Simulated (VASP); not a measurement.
Here is a VASP 6.6.1 calculation.

INCAR

```
PREC = Accurate
ENCUT = 520
EDIFF = 1E-6
ISMEAR = 0
SIGMA = 0.1
LREAL = F
LASPH = T
NELM = 100
ALGO = Fast
ISIF = 2
LWAVE = F
LCHARG = F
GGA = PE
NBANDS = 44
```

Contents of KPOINTS:

```
regular mesh
0
Gamma
  4 4 4
```

File POSCAR:

```
GaCl3
1.0
    5.9740000000     -3.4275000000      0.0000000000
    5.9740000000      3.4275000000      0.0000000000
   -4.1129700000      0.0000000000      5.7259100000
Ga Cl
2 6
Direct
    0.3413100000      0.3413100000      0.7699800000
    0.6586900000      0.6586900000      0.2300200000
    0.2631000000      0.7369000000      0.0000000000
    0.7369000000      0.2631000000      0.0000000000
    0.3076500000      0.3076500000      0.4409000000
    0.6923500000      0.6923500000      0.5591000000
    0.1787300000      0.1787300000      0.8047000000
    0.8212700000      0.8212700000      0.1953000000
```

Potentials or basis: VASP PAW PBE potentials, release 64 (Ga_d, Cl).

The run is started by

```bash
$ cat potpaw_PBE.64/Ga_d/POTCAR potpaw_PBE.64/Cl/POTCAR > POTCAR
$ mpirun -np 1 vasp_std > vasp.out
```

Problem. Estimate the largest force.

Solution. 0.484 eV/Å.

Problem. What does it give for the pressure?

Solution. 2.4 GPa.

Problem. What does it give for the band gap on the k mesh?

Solution. 4.30 eV, indirect (least direct gap 4.31 eV).

Stress tensor (GPa, compression positive):
```
 2.83  0.00 -0.28
 0.00  1.93  0.00
-0.28  0.00  2.58
```

A k mesh can miss the band edges.

Cost: the PBE single point behind this (8 atoms in its input) took 14 min on one MPI rank of Intel Xeon Platinum 8375C (Ice Lake). The host was shared, so the time is rough.
